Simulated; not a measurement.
**LaCuSO: reading a single point**

```yaml
crystal:
  lattice:
    - [3.97448, 0.00000, 0.00000]
    - [0.00000, 3.97448, 0.00000]
    - [0.00000, 0.00000, 8.47103]
  atoms:
    - { symbol: O, position: [0.25000, 0.75000, 0.00000] }
    - { symbol: O, position: [0.75000, 0.25000, 0.00000] }
    - { symbol: S, position: [0.25000, 0.25000, 0.66100] }
    - { symbol: S, position: [0.75000, 0.75000, 0.33900] }
    - { symbol: La, position: [0.25000, 0.25000, 0.14780] }
    - { symbol: La, position: [0.75000, 0.75000, 0.85220] }
    - { symbol: Cu, position: [0.25000, 0.75000, 0.50000] }
    - { symbol: Cu, position: [0.75000, 0.25000, 0.50000] }
```

The numbers come from plane-wave PAW DFT: r2SCAN, no spin polarisation, 500 eV, 7×7×3 Γ-centred k points, fermi-dirac occupations (width 0.1 eV). Nothing was relaxed.

Problem. Give the Bader charges.

Solution. Bader charges in e: La +2.04, Cu +0.43, S -1.14, O -1.33. In the mean La gives up most and O takes most.

Problem. Is there a gap, and of what kind?

Solution. The gap is 1.97 eV, direct at the points sampled.

Problem. Which orbitals make up the band edges?

Solution. Within 0.7 eV of the edges, the states project mainly on Cu d (53 %) and S p (37 %) below the gap and on La d (33 %), La f (25 %) and Cu s (13 %) above it.

Problem. What do density and ELF say about some of the short contacts?

Solution. O–La at 2.35 Å: least valence density 0.48 e/Å³ and ELF 0.22 there. S–Cu at 2.41 Å: least valence density 0.40 e/Å³ and ELF 0.19 there. Cu–Cu at 2.81 Å: least valence density 0.17 e/Å³ and ELF 0.15 there. These are pseudo-fields; inside the PAW spheres they differ from the all-electron ones.

Origin: a database entry at a rescaled volume. Caveats: f levels without a U or exact exchange are poorly placed.

The run behind this (8 atoms in its input) needed 61 s of wall time on one thread (processor not recorded). The program was a development build.
